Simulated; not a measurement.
A crystal relaxed with r2SCAN has space group I-4 (No. 82) and a = 6.357 Å, c = 12.575 Å.

| atom | site | x | y | z |
| --- | --- | --- | --- | --- |
| In | 2d | 0.5000 | 0.0000 | 0.2500 |
| In | 2b | 0.5000 | 0.5000 | 0.0000 |
| Hg | 2a | 0.0000 | 0.0000 | 0.0000 |
| Xx | 8g | 0.2313 | 0.7259 | 0.1367 |

With r2SCAN the gap is 0.97 eV and direct, at Γ. HSE06 gives a direct gap of 1.29 eV at Γ. PBE gives a direct gap of 0.61 eV at Γ. Meshes: r2SCAN 6×6×6, HSE06 4×4×4, PBE 6×6×6.

Q: Which element is Xx?
A. S
B. O
C. Te
D. Se

A: C. Xx is Te: In2HgTe4 (I-4) from a database structure. In has 4 Te at 2.83 Å; In has 4 Te at 2.82 Å; Hg has 4 Te at 2.86 Å; Te has 2 In at 2.82–2.83 Å and 1 Hg at 2.86 Å.

Calculated for a static, non-magnetic cell.

Spin-orbit coupling is left out; in compounds of Pb, Bi, Tl or Hg it can lower a gap by up to about 1 eV, split its edges or invert the bands.

Timing: 7 timed runs behind this (inputs of 7 atoms) took 35 s to 4.6 min of wall time each (median 2 min), on 2 threads of AMD EPYC 7R13 (Zen 3), plus one NVIDIA H100 GPU for 2 of the runs. The hosts were shared with other jobs. The program was a development build.
